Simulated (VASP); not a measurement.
Crystal: CoPd.

```
Pd Co
1.0
     1.34593    0.77707    4.29392
    -1.34593    0.77707    4.29392
     0.00000   -1.55415    4.29392
Pd Co
1 1
Cartesian
  0.0000 0.0000 6.4409
  0.0000 0.0000 0.0000
```

The cell comes from a database or a generator and needn't be the stable form of this composition.

| Quantity | Value |
| --- | --- |
| Program | VASP 6.6.1 |
| Task | relaxation of cell and atoms |
| Functional | PBEsol |
| Potentials or basis | VASP PAW PBE potentials, release 64 (Pd, Co) |
| Cutoff | 600 eV |
| k mesh | 8 × 8 × 8 |
| Occupations | fermi-dirac, width 0.05 eV |
| Spin | collinear spin, ferromagnetic start |
| Starting moments | [0.0, 2.0] μB |

At the start: pressure -10.3 GPa; volume 13.47 Å³/atom.

Task: Where does the relaxation end?

Result: Over 7 steps the energy falls by 24.4 meV/atom and the volume is 12.75 Å³/atom (-5.3 %); space group R-3m (No. 166, to 0.05 Å); moment 2.25 μB per cell.

Step by step:
```tsv
step	energy change (eV)	largest force (eV/Å)	pressure (GPa)	volume (Å³)
1	0.0000	0.0000	-10.25	26.95
2	0.0480	0.0000	18.72	23.72
3	-0.0488	0.0000	-0.20	25.53
4	-0.0488	0.0000	-0.05	25.50
5	-0.0488	0.0000	0.19	25.47
6	-0.0488	0.0000	-0.14	25.52
7	-0.0488	0.0000	-0.07	25.51
```

Final structure:
```
CELL_PARAMETERS angstrom
1.32183 0.76316 4.21424
-1.32183 0.76316 4.21424
0.00000 -1.52632 4.21424
ATOMIC_POSITIONS crystal
Pd 0.50000 0.50000 0.50000
Co 0.00000 0.00000 0.00000
```

Caveat: the PAW data sets were made with another functional, which shifts forces and pressure a little.

The PBEsol cell relaxation behind this (2 atoms in its input) needed 29 min of wall time on one MPI rank of AMD EPYC 7R43 (Zen 3). The command was `mpirun -np 1 vasp_std > vasp.out`. The host was shared, so the time is rough.
